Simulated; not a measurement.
Computed with an electronic-structure code, DFT PBE, scalar-relativistic, plane waves, PAW. All cells share a 420 eV cutoff and Γ-centred k meshes spaced at most about 0.3 Å⁻¹ (2π included). No spin polarisation.

All energies are static (0 K, no zero-point motion).

**Question.** Which of these relaxed structures of LaAgSO is the lowest in energy?
A.

Space group R-3m:H (No. 166). a = 4.135 Å, b = 4.135 Å, c = 31.812 Å, α = 90.00°, β = 90.00°, γ = 120.00°
| atom | site | symmetry | x | y | z |
| --- | --- | --- | --- | --- | --- |
| La | 6c | 3m | 0.3333 | 0.6667 | 0.2860 |
| Ag | 6c | 3m | 0.0000 | 0.0000 | 0.1941 |
| S | 6c | 3m | 0.0000 | 0.0000 | 0.1070 |
| O | 6c | 3m | 0.6667 | 0.3333 | 0.0273 |

B.

Space group P4/nmm:1 (No. 129). a = 4.089 Å, b = 4.089 Å, c = 9.104 Å, α = 90.00°, β = 90.00°, γ = 90.00°
```
atom  site  symmetry       x       y       z
  La    2c       4mm  0.5000  0.0000  0.1352
  Ag    2b      -4m2  0.0000  0.0000  0.5000
   S    2c       4mm  0.5000  0.0000  0.6925
   O    2a      -4m2  0.0000  0.0000  0.0000
```

**Answer.** B. The other, A, lies 18 meV/atom higher. Counting O or S atoms around Ag and La (for each partner element, those within 1.25 times its shortest distance or 1.15 times the sum of covalent radii, where it is the nearest in units of that sum or under 1.3; a plus sign parts groups by distance over the sum of covalent radii): B has La 4+4+1, Ag 4; A has La 7, Ag 4. Origin: A, invented; B, reached from a cell as deposited in COD, among other starts.

Cells relaxed within their symmetry can be saddle points. Some structure types and database cells were kept out of the candidates from the start, so a known form may be missing.
